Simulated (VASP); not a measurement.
Input of a VASP 6.6.1 run:

Contents of INCAR:

```
SYSTEM = KNbO3
PREC = Accurate
ENCUT = 520
EDIFF = 1E-7
ISMEAR = -1
SIGMA = 0.05
LREAL = .FALSE.
LASPH = .TRUE.
NELM = 100
ALGO = Normal
ISIF = 2
LWAVE = .FALSE.
LCHARG = .FALSE.
MAGMOM = 0 0 0 0 0 0 0 0 0 0 0 0 0 0 0
LORBIT = 11
LSORBIT = .TRUE.
GGA_COMPAT = .FALSE.
LMAXMIX = 4
METAGGA = RSCAN
LMIXTAU = .TRUE.
NBANDS = 53
```

The input KPOINTS:

```
Automatic mesh
0
G
  5 5 5
  0 0 0
```

File POSCAR:

```
KNbO3
1.0
    4.0291827800      0.0000000000      0.0000000000
    0.0000000000      4.0291827800      0.0000000000
    0.0000000000      0.0000000000      4.0291827800
Nb K O
1 1 3
Cartesian
    2.0145913900      2.0145913900      2.0145913900
    0.0000000000      0.0000000000      0.0000000000
    2.0145913900      2.0145913900      0.0000000000
    2.0145913900      0.0000000000      2.0145913900
    0.0000000000      2.0145913900      2.0145913900
```

KPOINTS_OPT

```
path GXMGRX,MR
10
line-mode
reciprocal
 0.0000000000  0.0000000000  0.0000000000  G
 0.0000000000  0.5000000000  0.0000000000  X

 0.0000000000  0.5000000000  0.0000000000  X
 0.5000000000  0.5000000000  0.0000000000  M

 0.5000000000  0.5000000000  0.0000000000  M
 0.0000000000  0.0000000000  0.0000000000  G

 0.0000000000  0.0000000000  0.0000000000  G
 0.5000000000  0.5000000000  0.5000000000  R

 0.5000000000  0.5000000000  0.5000000000  R
 0.0000000000  0.5000000000  0.0000000000  X

 0.5000000000  0.5000000000  0.0000000000  M
 0.5000000000  0.5000000000  0.5000000000  R
```

Potentials or basis: VASP PAW PBE potentials, release 64 (Nb_pv, K_sv, O).

Command:

```console
$ cat potpaw_PBE.64/Nb_pv/POTCAR potpaw_PBE.64/K_sv/POTCAR potpaw_PBE.64/O/POTCAR > POTCAR
$ mpirun -np 1 vasp_ncl > vasp.out
```

(1) What does it give for the pressure?

Results:

(1) -0.5 GPa.

Caveat: the PAW data sets were made with another functional, which shifts forces and pressure a little.

Timing: the rSCAN band structure with spin-orbit coupling behind this (5 atoms in its input) took 19 min (wall time) on one MPI rank of Intel Xeon 6975P-C (Granite Rapids). The host was shared, so the time is rough.
